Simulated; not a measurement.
Runs of the program on HgTe. The structure is cubic, space group Fm-3m (No. 225). Conventional cell: a = 6.360 Å, b = 6.360 Å, c = 6.360 Å, α = 90.00°, β = 90.00°, γ = 90.00°. Hg (site symmetry m-3m) is surrounded by 6 Te at 3.18 Å. Around Te (site symmetry m-3m) lie 6 Hg at 3.18 Å. Measurements of this composition are mostly on another form, of space group No. 216.

```tsv
task	level	cell	k mesh	smearing	points for each segment of the path	gap on the mesh (eV)	pressure (GPa)	relaxed volume (Å³/atom)
relaxation of cell and atoms	PBEsol	relaxed	7 × 7 × 7	fermi-dirac 0.05 eV	-	none	0.0	(a)
band structure	PBEsol	as given	7 × 7 × 7	fermi-dirac 0.05 eV	14	none	-6.5	-
phonons	PBEsol	as given	5 × 5 × 5	fermi-dirac 0.05 eV	-	none	-	-
single point	PBE	as given	7 × 7 × 7	gaussian 0.011 eV	-	none	-3.8	-
relaxation of cell and atoms	PBE	relaxed	7 × 7 × 7	fermi-dirac 0.05 eV	-	none	0.0	28.91
```

Alike in all rows: potentials or basis built-in PAW; no spin polarisation; cutoff (eV) 420.

Task: Fill in the values left out.

Result: (a) 27.03.

Caveats: the PAW data sets come from PBE, with cores solved anew for the run's functional, which leaves a small shift of forces and pressure (some runs); the plane-wave basis is chosen anew once the cell has moved, so the energies of steps on either side of that aren't comparable (some runs); the volume moved by over 15 % (some runs); the volume moved by -16 % from the deposited cell, more than functionals usually miss (some runs); spin-orbit coupling is left out, which moves the levels of the heavy elements (some runs); the volume moved by -10 % from the deposited cell, more than functionals usually miss (some runs).

A k mesh can miss the band edges, and the runs leave out spin-orbit coupling on Hg, Te.

A gap of «none» marks a metal or a gap under the smearing width.

Wall time of the runs: PBE single point (2 atoms), 0.95 s; PBEsol band structure (2 atoms), 3.3 s; PBEsol phonon run, 3.9 s; PBE cell relaxation (2 atoms), 4.6 s; PBEsol cell relaxation (2 atoms), 5 s. They ran on 2 threads of Arm Neoverse V1 or Arm Neoverse V2. Launch command: `dft run input.yaml --threads 2 --pin off --max-ram 5632MiB --backend cpu --events-out ev --progress --plain --runs-dir out`. Each time covers all that its run computed. The hosts were shared with other jobs. The program was a development build.
